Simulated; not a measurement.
A plane-wave DFT run (scalar-relativistic PAW potentials unless the input names others): input and command.

```yaml
crystal:
  lattice:
    - [4.5938254683, 0.0, 0.0]
    - [0.0, 4.5938254683, 0.0]
    - [0.0, 0.0, 4.4165649514]
  atoms:
    - { symbol: Cs, position: [0.0, 0.0, 0.0] }
    - { symbol: Cd, position: [0.5, 0.5, 0.5] }
    - { symbol: F, position: [0.0, 0.5, 0.5] }
    - { symbol: F, position: [0.5, 0.0, 0.5] }
    - { symbol: F, position: [0.5, 0.5, 0.0] }
basis:
  ecutwfc: 420
kpoints:
  mp_grid: { grid: [6, 5, 7] }
hamiltonian:
  xc: pbe
scf:
  occupations: { method: gaussian, width: 0.02 }
  max_iter: 50
output:
  forces: true
  eigenvalues: true
  stress: true
```

```bash
dft run input.yaml --threads 1 --pin off --max-ram 2560MiB --backend cpu --events-out ev --progress --plain --runs-dir out
```

Abridged log:
```
Warning: crystal.symmetry: narrowed to the stabiliser of the k-point mesh — unitary ops 16 → 8; excluded 8 operations that carry a point of the 6×5×7 mesh (shift [0, 0, 0]) off the mesh (the run samples exactly the mesh kpoints.mp_grid names, as under crystal.symmetry.detect: false, and its converged state has the mesh's symmetry, not the crystal's; ε∞, the Born charges and the force constants of a linear response (`dielectric:` by the response, `phonons.method: dfpt`) are averaged over those of the crystal's operations that the state keeps within a tolerance, where `mesh_tensors`, `unaveraged ...
Basis set: ecut = 420 eV, 1823 PW (Γ), exchange–correlation on 64×64×60 points (8 copies of the dense FFT grid, shifted against one another)
Bands: 30, of which v1, the nominal top of the filled ones, is band 25 counted from 1 (24 counted from 0)
Symmetry: 8 space group operations
k-points: 48 of 210
SCF iter   1: F=—  HF=-16354.198018 eV  |F-HF|=—  |Δ(HF+E_count)|=         —  Δρ=7.41e-4  dr2=3.22e-4  ethr=1.77e-3  ⟨swp⟩=6.5  Hψ=6137  notcnv=0
SCF iter   2: F=—  HF=-16354.199952 eV  |F-HF|=—  |Δ(HF+E_count)|=   1.93e-3  Δρ=4.78e-4  dr2=1.49e-4  ethr=6.45e-7  ⟨swp⟩=2.9  Hψ=3378  notcnv=0  defer=4
SCF iter   3: F=—  HF=-16354.200004 eV  |F-HF|=—  |Δ(HF+E_count)|=   5.14e-5  Δρ=1.89e-4  dr2=2.87e-5  ethr=2.98e-7  ⟨swp⟩=2.0  Hψ=1841  notcnv=0
automatic band count: iteration 3 solves 29 bands in place of 30: the levels show a gap, and the empty bands left out lie too high to hold charge; the band table lists the bands solved (type scf.n_extra_bands for more)
SCF iter   4: F=—  HF=-16354.200265 eV  |F-HF|=—  |Δ(HF+E_count)|=   2.61e-4  Δρ=8.60e-5  dr2=6.37e-6  ethr=5.75e-8  ⟨swp⟩=2.0  Hψ=2400  notcnv=0
SCF iter   5: F=—  HF=-16354.200266 eV  |F-HF|=—  |Δ(HF+E_count)|=   4.19e-7  Δρ=2.27e-5  dr2=4.72e-7  ethr=1.27e-8  ⟨swp⟩=2.1  Hψ=2122  notcnv=0
SCF iter   6: F=—  HF=-16354.200266 eV  |F-HF|=—  |Δ(HF+E_count)|=   1.09e-7  Δρ=1.68e-5  dr2=1.64e-7  ethr=2.00e-10  ⟨swp⟩=5.4  Hψ=5800  notcnv=0
SCF iter   7: F=-16354.200266 eV  HF=-16354.200266 eV  |F-HF|=3.00e-9  |Δ(HF+E_count)|=   3.78e-8  Δρ=4.40e-6  dr2=1.02e-8  ethr=2.00e-10  ⟨swp⟩=4.2  Hψ=4595  notcnv=0
SCF 1 converged in 7 iterations: F = -16354.200266 eV  dr2 = 1.02e-8
SCF converged after 7 iterations
Free energy (F): -16354.200266 eV
Harris-Foulkes:  -16354.200266 eV  (|F-HF|=3.00e-9)
Internal energy: -16354.200266 eV  (E = F + TS)
E sigma→0 (E₀):  -16354.200266 eV
Fermi energy:    6.024660 eV
--- Forces (eV/Å), atoms counted from 1 ---
  atom   1  Cs     0.00000000     0.00000000     0.00000000
  atom   2  Cd     0.00000000     0.00000000     0.00000000
  atom   3  F      0.00000000     0.00000000     0.00000000
  atom   4  F      0.00000000     0.00000000     0.00000000
  atom   5  F      0.00000000     0.00000000     0.00000000
--- Stress (GPa, compression-positive) ---
        0.001952       0.000000       0.000000
        0.000000       0.002349       0.000000
        0.000000       0.000000       2.574659
  P = ⅓ Tr σ = 0.8597 GPa (8.597 kbar)
```

One setting here is unusual or wrong in general: a mesh that breaks the symmetry (kpoints.mp_grid.grid: [6, 6, 6] → [6, 5, 7]). For this cell it did little harm to the result: the run converged in 7 SCF iterations with an energy at zero smearing 0.03 meV/atom below the reference's, pressure 0.86 GPa, largest force 0.000 eV/Å, gap on the mesh 3.32 eV. The program drops the symmetry operations that the mesh breaks, which leaves more k-points to solve, 48 here. A reference run on usual settings, whose relaxation ended at this geometry, converged, and the end of its own relaxation has pressure 0.86 GPa, largest force 0.000 eV/Å, gap on the mesh 3.23 eV (its cell was held, or driven to that pressure on purpose).

Time: 3.4 s on 1 thread of Intel(R) Xeon(R) 6975P-C (Granite Rapids), on a shared host, peak memory 0.47 GiB.